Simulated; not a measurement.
# Tetragonal deformation path in ZnAu

These are results of an electronic-structure code, DFT PBEsol, scalar-relativistic, plane waves, PAW, not measurements. Settings: plane waves to 420 eV, k-mesh 16×16×16 (Γ-centred), Gaussian smearing 0.15 eV. Spin–orbit coupling is left out, which can shift energies with elements as heavy as these. No spin polarisation. Energies are free energies at this smearing, counted from the undisturbed cell; pressure is positive in compression.

Zero of the scan (as given, not relaxed at this level; it stands at -2.5 GPa, and it needn't be the usual structure):

```xyz
2
Lattice="3.1470 0.0000 0.0000 0.0000 3.1470 0.0000 0.0000 0.0000 3.1470" Properties=species:S:1:pos:R:3 pbc="T T T"
Zn    1.5735    1.5735    1.5735
Au    0.0000    0.0000    0.0000
```

At fixed volume and fractional coordinates, lengths along (0.000, 0.000, 1.000) are scaled against those across it; ρ is that ratio over its starting value. The cell is metallic on the mesh throughout.

Problem. Over the sampled range (0.650 to 1.414), is the undisturbed cell the lowest point?

Solution. Yes, every other sampled point lies higher.

The scan:

```csv
ρ,ΔE (meV/atom)
0.650,505.1
0.707,202.4
0.780,58.0
0.850,16.3
0.920,3.0
1.000,0.0
1.100,2.9
1.200,8.5
1.300,21.8
1.414,44.9
```

Run times: 10 of the runs behind this (PBEsol single point; inputs of 2 atoms) took 7.6 to 19 s of wall time each (median 12 s), on one thread of Arm Neoverse V1. Launch command: `dft run input.yaml --threads 1 --pin off --max-ram 2560MiB --backend cpu --events-out ev --progress --plain --runs-dir out`. The hosts were shared with other jobs. The program was a development build.
